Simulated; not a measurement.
The system is LuH2.

```
CELL_PARAMETERS angstrom
0.00000 2.51650 2.51650
2.51650 0.00000 2.51650
2.51650 2.51650 0.00000
ATOMIC_POSITIONS crystal
Lu 0.00000 0.00000 0.00000
H 0.75000 0.75000 0.75000
H 0.25000 0.25000 0.25000
```

```yaml
Program: an electronic-structure code
Task: relaxation of cell and atoms
Functional: LDA
Potentials_or_basis: built-in PAW
Cutoff: "420 eV (not typed: the program's choice for these potentials)"
k_mesh: 9 × 9 × 9
Occupations: fermi-dirac, width 0.05 eV
Spin: no spin polarisation
```

At the start: volume 10.62 Å³/atom.

Q: How do energy, volume and symmetry change on relaxing?

A: It ends after 5 steps and the volume is 9.87 Å³/atom (-7.1 %); space group Fm-3m (No. 225, to 0.05 Å).

Step by step:
```tsv
step	energy change (eV)	largest force (eV/Å)	volume (Å³)
1	0.0000	0.0000	31.87
2	-0.0519	0.0000	29.83
3	-0.0527	0.0000	29.58
4	-0.0527	0.0000	29.60
5	-0.0508	0.0000	29.60
```

Final structure:
```yaml
crystal:
  lattice:
    - [0.00000, 2.45533, 2.45533]
    - [2.45533, 0.00000, 2.45533]
    - [2.45533, 2.45533, 0.00000]
  atoms:
    - { symbol: Lu, position: [0.00000, 0.00000, 0.00000] }
    - { symbol: H, position: [0.75000, 0.75000, 0.75000] }
    - { symbol: H, position: [0.25000, 0.25000, 0.25000] }
```

Caveat: the plane-wave basis is chosen anew once the cell has moved, so the energies of steps on either side of that aren't comparable; the PAW data sets come from PBE, with cores solved anew for the run's functional, which leaves a small shift of forces and pressure.

The LDA cell relaxation behind this (3 atoms in its input) needed 5.5 s on 2 threads of Arm Neoverse V1, with a peak memory of 0.3 GiB. Command: `dft run input.yaml --threads 2 --pin off --max-ram 5632MiB --backend cpu --events-out ev --progress --plain --runs-dir out`. The host was shared with other jobs. The program was a development build.
